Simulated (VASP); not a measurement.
# BeSe under changes of volume

One of the cells (16.616 Å³/atom); the others are scaled copies at fixed shape and fractional positions:

```xyz
2
Lattice="0.0000 2.5518 2.5518 2.5518 0.0000 2.5518 2.5518 2.5518 0.0000" Properties=species:S:1:pos:R:3 pbc="T T T"
Se    3.8277    3.8277    3.8277
Be    0.0000    0.0000    0.0000
```

```yaml
Program: VASP 6.6.1
Functional: PBE
Potentials_or_basis: VASP PAW PBE potentials, release 64 (Se, Be)
Cutoff: 520 eV
k_mesh: 9 × 9 × 9
Occupations: fermi-dirac, width 0.05 eV
Spin: no spin polarisation
```

```tsv
volume (Å³/atom)	energy over the lowest point (meV/atom)	pressure (GPa)	gap on the mesh (eV)
15.313	?	?	?
15.639	49.10	9.8	2.51
15.965	31.42	7.6	2.56
16.616	8.56	3.8	2.65
16.942	2.65	2.1	2.69
17.268	0.00	0.6	2.73
```

Q: What does the run at 15.313 Å³/atom give?

A: Energy over the lowest point 71.51 meV/atom; pressure 12.3 GPa; gap on the mesh 2.46 eV.

Worked out: A Birch-Murnaghan fit of order 3 (a polynomial in V^(-2/3)) to the other rows has its minimum at 17.39 Å³/atom, just outside them, with B0 = V·E''(V) = 76 GPa and B' = 3.7. It gives 71.48 meV/atom at 15.313 Å³/atom, against the run's 71.51, and -dE/dV = 12.2 GPa, against 12.3. A straight line through the other rows of the gap, of slope 2.22 eV per unit of ln V, extrapolates to 2.47 eV, against the run's 2.46.

Energies are extrapolated to zero smearing.

Caveats: an odd mesh through Γ misses points on the zone boundary, where band edges often lie. Spin-orbit coupling on Se is left out.

Time and hardware: 6 timed runs behind this (PBE equation of state; inputs of 2 atoms) needed 16 to 22 s of wall time each (median 20 s), on one MPI rank of Intel Xeon Platinum 8375C (Ice Lake). Launch command: `mpirun -np 1 vasp_std > vasp.out`. The hosts were shared with other jobs.
